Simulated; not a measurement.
SnIr, vacancy hop by nudged elastic band

input.yaml:

```yaml
crystal:
  lattice:
    - [7.9909565, -1.0e-08, 0.0]
    - [-3.99547824, 6.9203691, 0.0]
    - [0.0, 0.0, 5.57760732]
  atoms:
    - { symbol: Sn, position: [0.16503864, 0.33004763, 0.25101216] }
    - { symbol: Sn, position: [0.33359691, 0.16487761, 0.7469044] }
    - { symbol: Ir, position: [-0.0044524, -0.00108785, -4.499e-05] }
    - { symbol: Ir, position: [-0.00038188, 0.00039302, 0.504739] }
    - { symbol: Sn, position: [0.1677409, 0.83142463, 0.24975599] }
    - { symbol: Sn, position: [0.33401429, 0.66608085, 0.75244921] }
    - { symbol: Ir, position: [-0.00156359, 0.50403029, 0.00016602] }
    - { symbol: Ir, position: [0.00174064, 0.49752678, 0.50212198] }
    - { symbol: Sn, position: [0.67060203, 0.34259296, 0.2568078] }
    - { symbol: Sn, position: [0.83613276, 0.16874249, 0.74835109] }
    - { symbol: Ir, position: [0.49887476, -0.00034081, 0.49374867] }
    - { symbol: Sn, position: [0.66702112, 0.83485672, 0.24469538] }
    - { symbol: Sn, position: [0.83488493, 0.66196551, 0.75094597] }
    - { symbol: Ir, position: [0.49839667, 0.4981892, 0.00329028] }
    - { symbol: Ir, position: [0.49777983, 0.4997663, 0.49861831] }
kpoints:
  mp_grid: { grid: [2, 2, 3] }
magnetization:
  spin_polarized: false
scf:
  occupations: { method: cold, width: 0.15 }
hamiltonian:
  pseudopotentials: { kind: paw }
  xc: pbe
basis:
  ecutwfc: 420
neb:
  images: 3
  relax_end_points: true
  climbing: true
  f_tol: 0.05
  max_iterations: 40
  order_check: false
  final_atoms:
    - { symbol: Sn, position: [0.16503864, 0.33004763, 0.25101216] }
    - { symbol: Sn, position: [0.33359691, 0.16487761, 0.7469044] }
    - { symbol: Ir, position: [-0.0044524, -0.00108785, -4.499e-05] }
    - { symbol: Ir, position: [-0.00038188, 0.00039302, 0.504739] }
    - { symbol: Sn, position: [0.1677409, 0.83142463, 0.24975599] }
    - { symbol: Sn, position: [0.33401429, 0.66608085, 0.75244921] }
    - { symbol: Ir, position: [-0.00156359, 0.50403029, 0.00016602] }
    - { symbol: Ir, position: [0.00174064, 0.49752678, 0.50212198] }
    - { symbol: Sn, position: [0.67060203, 0.34259296, 0.2568078] }
    - { symbol: Sn, position: [0.83613276, 0.16874249, 0.74835109] }
    - { symbol: Ir, position: [0.50062119, -0.00482423, 0.00344857] }
    - { symbol: Sn, position: [0.66702112, 0.83485672, 0.24469538] }
    - { symbol: Sn, position: [0.83488493, 0.66196551, 0.75094597] }
    - { symbol: Ir, position: [0.49839667, 0.4981892, 0.00329028] }
    - { symbol: Ir, position: [0.49777983, 0.4997663, 0.49861831] }
```

The command:

```bash
dft run input.yaml --threads 4 --pin off --max-ram 8192MiB --backend cpu --events-out ev --progress --plain --runs-dir out
```

Origin of the cell: a database entry, scaled a little.

The cell is 2×2×1 cells of SnIr with one Ir taken out; atom 11 (Ir) hops into the empty site, 2.73 Å away before the end points are relaxed. All atoms were shaken by about 0.02 Å first.

Output (shortened):

```
Warning: neb: disabling space-group detection — the band's intermediate images generally break the endpoint symmetry, so no spatial operation reduces the k-mesh or symmetrises the density, ex […]
Pseudopotentials: kind: paw
Pseudopotential: Sn, paw, valence charge 14, recommended cutoff 420 eV (normal), Sn.paw
Pseudopotential: Ir, paw, valence charge 17, recommended cutoff 420 eV (normal), Ir.paw
Functional definition: PBE
  exchange = pbe_x(kappa = kappa, mu = beta*pi^2/3)
  correlation = pbe_c(beta = beta)
parallel-image band execution: 3 concurrent image workers
NEB image 0
Crystal: 15 atoms, lattice volume = 308.444 Å³
Basis set: ecut = 420 eV, 6037 PW (Γ), exchange–correlation on 108×108×80 points (8 copies of the dense FFT grid, shifted against one another)
Bands: 139, of which v1, the nominal top of the filled ones, is band 116 counted from 1 (115 counted from 0)
[… 6 lines left out …]
Initial density: superposition of atomic densities (neutral atoms: chi_scale 0, normalization atom), corrected by the library's trained network
Functional: x = pbe(κ = 0.804, μ = 0.219515), c = pbe(β = 0.066725)
SCF iter   1: F=—  HF=-131743.467996 eV  Δρ=4.02e-3  dr2=3.30e-2  defer=24
SCF iter   2: F=—  HF=-131743.464219 eV  S|Δr|=    0.00e0  Δρ=2.18e-3  dr2=1.22e-2  defer=24
SCF iter   3: F=—  HF=-131743.462228 eV  S|Δr|=    0.00e0  Δρ=3.65e-4  dr2=7.23e-4  defer=24
[… 2 lines left out …]
SCF iter   6: F=—  HF=-131743.462303 eV  S|Δr|=    0.00e0  Δρ=1.45e-5  dr2=9.69e-7  defer=24
SCF iter   7: F=—  HF=-131743.462304 eV  S|Δr|=    0.00e0  Δρ=4.63e-6  dr2=1.20e-7  defer=24
SCF iter   8: F=-131743.462304 eV  HF=-131743.462304 eV  S|Δr|=    0.00e0  Δρ=1.65e-6  dr2=2.04e-8
NEB iter   1: max|band force component| = 5.886e0 eV/Å  barrier→ = 4.2825 eV  barrier← = 4.2824 eV  Δτ_max = 0.2000 Å  (44 SCF iters)
NEB iter   2: max|band force component| = 1.119e0 eV/Å  barrier→ = 2.6516 eV  barrier← = 2.6516 eV  Δτ_max = 0.1455 Å  (24 SCF iters)
NEB iter   3: max|band force component| = 2.431e-1 eV/Å  barrier→ = 2.3889 eV  barrier← = 2.3889 eV  CI = image 2  Δτ_max = 0.0436 Å  (23 SCF iters)
NEB iter   4: max|band force component| = 5.089e-2 eV/Å  barrier→ = 2.3641 eV  barrier← = 2.3641 eV  CI = image 2  Δτ_max = 0.0090 Å  (20 SCF iters)
NEB iter   5: max|band force component| = 8.989e-3 eV/Å  barrier→ = 2.3638 eV  barrier← = 2.3638 eV  CI = image 2  Δτ_max = 0.0000 Å  (17 SCF iters)
--- NEB band (5 images, 5 band iterations, 128 SCF iterations, 50 more in tests of the images' electronic states and relaxations of end points) ---
  forward barrier  = 2.363771 eV
  backward barrier = 2.363754 eV
  lagrangian_above_aufbau_ev (what the smearing adds, to first order; not taken off the barriers): saddle image -0.012998 eV, end points +0.000657 and +0.000563 eV
  climbing image's point = of an order that was not read
  energies are F+E_penalty+E_count in eV, relative to image 0
  image     s (Å)  Δ vs image 0  max|band force component| (eV/Å)
      0    0.0000      0.000000                                 —
      1    0.7443      1.074562                          8.245e-3
  *   2    1.4889      2.363771                          3.530e-3
      3    2.2339      1.073110                          8.989e-3
      4    2.9788      0.000017                                 —
```

The converged band:

| image | path over all atoms (Å) | ΔF (eV) | Ir x | y | z (Å) |
| --- | --- | --- | --- | --- | --- |
| 0 | 0.00 | 0.000 | 4.00 | 0.00 | 2.79 |
| 1 | 0.74 | 1.075 | 4.00 | 0.00 | 2.15 |
| 2 | 1.49 | 2.364 | 4.00 | 0.00 | 1.40 |
| 3 | 2.23 | 1.073 | 4.00 | 0.00 | 0.65 |
| 4 | 2.98 | 0.000 | 4.00 | 0.00 | 0.00 |

Relaxed start, forces in eV/Å:

```xyz
15
Lattice="7.991 0.000 0.000 -3.995 6.920 0.000 0.000 0.000 5.578" Properties=species:S:1:pos:R:3:forces:R:3 pbc="T T T" image=0
Sn    0.000    2.306    1.418    0.000   -0.001   -0.004
Sn    2.020    1.141    4.182   -0.001   -0.001    0.004
Ir    0.000    0.000    0.001    0.001    0.000    0.000
Ir    0.000   -0.001    2.790    0.001    0.001    0.000
Sn   -1.977    5.779    1.397    0.000    0.002   -0.003
Sn    0.000    4.637    4.184    0.001    0.002    0.002
Ir   -1.998    3.459    0.002    0.001    0.000    0.000
Ir   -1.997    3.461    2.790   -0.002    0.000    0.000
Sn    3.995    2.282    1.399   -0.001   -0.003   -0.004
Sn    5.971    1.141    4.182    0.000   -0.001    0.003
Ir    3.996   -0.002    2.790   -0.002    0.000    0.001
Sn    1.977    5.779    1.396    0.001    0.000   -0.003
Sn    3.995    4.613    4.162    0.001    0.001    0.002
Ir    1.998    3.459    0.001    0.000    0.000    0.000
Ir    1.997    3.461    2.790    0.000    0.000    0.001
```

Highest image (2), forces in eV/Å:

```xyz
15
Lattice="7.991 0.000 0.000 -3.995 6.920 0.000 0.000 0.000 5.578" Properties=species:S:1:pos:R:3:forces:R:3 pbc="T T T" image=2
Sn    0.001    2.305    1.398    0.000    0.000    0.000
Sn    2.140    1.071    4.186    0.003   -0.002    0.000
Ir    0.000    0.037   -0.039    0.000   -0.002    0.000
Ir    0.002    0.036    2.833    0.001   -0.002    0.001
Sn   -2.196    5.650    1.396   -0.001   -0.001    0.000
Sn    0.001    4.775    4.189    0.000    0.004    0.001
Ir   -1.964    3.438   -0.038   -0.003    0.000   -0.001
Ir   -1.963    3.441    2.834   -0.001    0.002    0.001
Sn    3.996    2.536    1.399    0.000    0.001    0.000
Sn    5.853    1.071    4.184   -0.003   -0.002    0.000
Ir    3.996   -0.001    1.397    0.000    0.000    0.000
Sn    2.198    5.650    1.397    0.001    0.000    0.000
Sn    3.996    4.612    4.187    0.000    0.000    0.000
Ir    1.966    3.439   -0.038    0.002    0.000   -0.001
Ir    1.965    3.441    2.834    0.001    0.002    0.000
```

Relaxed end, forces in eV/Å:

```xyz
15
Lattice="7.991 0.000 0.000 -3.995 6.920 0.000 0.000 0.000 5.578" Properties=species:S:1:pos:R:3:forces:R:3 pbc="T T T" image=4
Sn    0.002    2.304    1.380    0.001   -0.002    0.001
Sn    2.022    1.137    4.189   -0.002    0.002    0.000
Ir    0.001   -0.001    0.005   -0.002   -0.002   -0.002
Ir    0.003   -0.005    2.793   -0.001    0.002   -0.001
Sn   -1.973    5.777    1.395    0.000    0.002    0.003
Sn    0.001    4.637    4.190    0.002    0.001    0.001
Ir   -1.995    3.456    0.005   -0.002    0.000   -0.002
Ir   -1.997    3.460    2.794    0.002   -0.002   -0.001
Sn    3.997    2.281    1.398    0.000   -0.004    0.001
Sn    5.975    1.139    4.186    0.000   -0.002    0.001
Ir    3.999    0.000    0.004    0.000    0.000   -0.002
Sn    1.978    5.775    1.397    0.002    0.001    0.002
Sn    3.997    4.611    4.214   -0.001    0.001    0.000
Ir    1.998    3.455    0.005    0.001    0.002    0.000
Ir    2.000    3.458    2.795   -0.001    0.000   -0.001
```

Barrier of this path: 2.36 eV forwards, 2.36 eV backwards, after 5 band iterations.

Caveats: no moments, though an odd count or open d shells may carry them; no spin-orbit coupling, though heavy elements are present; the k mesh is coarse if the cell is a metal; a small cell with a neutral vacancy and no spin, whose shape can make like sites unlike; the cell is held at a rescaled volume, and strain moves barriers; the hop was drawn among near neighbours and need not be the easiest path; few images and a loose tolerance, and neither the top nor the ends were tested for their order.

It ran for 6.9 min on 4 threads of Arm Neoverse N1, on a shared host, peak memory 1.9 GiB, from the program's own first density.
